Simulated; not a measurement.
Runs of the program on NaF (Villiaumite). It takes space group Fm-3m (No. 225, cubic). Conventional cell: a = 4.640 Å, b = 4.640 Å, c = 4.640 Å, α = 90.00°, β = 90.00°, γ = 90.00°. Na (site symmetry m-3m) has 6 F at 2.32 Å as nearest neighbours. Around F (site symmetry m-3m) lie 6 Na at 2.32 Å.

```tsv
task	level	potentials or basis	k mesh	cutoff (eV)	basis error allowed	gap on the mesh (eV)	pressure (GPa)	V0 of scaled cells (Å³/atom)	B0 (GPa)
equation of state	r2SCAN	all-electron LAPW, scalar-relativistic	10 × 10 × 10	-	0.001 eV/atom	-	-	(b)	54
single point	HSE06	all-electron PAW datasets made for the crystal	8 × 8 × 8	310	-	8.45	-0.1	-	-
single point	PBE0	all-electron PAW datasets made for the crystal	8 × 8 × 8	310	-	9.22	-0.1	-	-
equation of state	PBEsol	all-electron LAPW, scalar-relativistic	10 × 10 × 10	-	0.001 eV/atom	-	-	12.40	(a)
```

Alike in all rows: no spin polarisation; cell as given; smearing fermi-dirac 0.05 eV.

**Question.** Estimate the missing entries.

**Answer.** (a) 48; (b) 12.12.

Runs at the PBE level aren't shown here.

Timing: 4 timed runs behind this (inputs of 2 atoms) took 32 s to 3.9 min of wall time each, on one thread of Intel Xeon Platinum 8259CL (Skylake/Cascade Lake). Among them: PBEsol equation of state, 32 s; HSE06 single point, 3.9 min. This isn't a like-for-like benchmark. The hosts were shared with other jobs. The program was a development build.
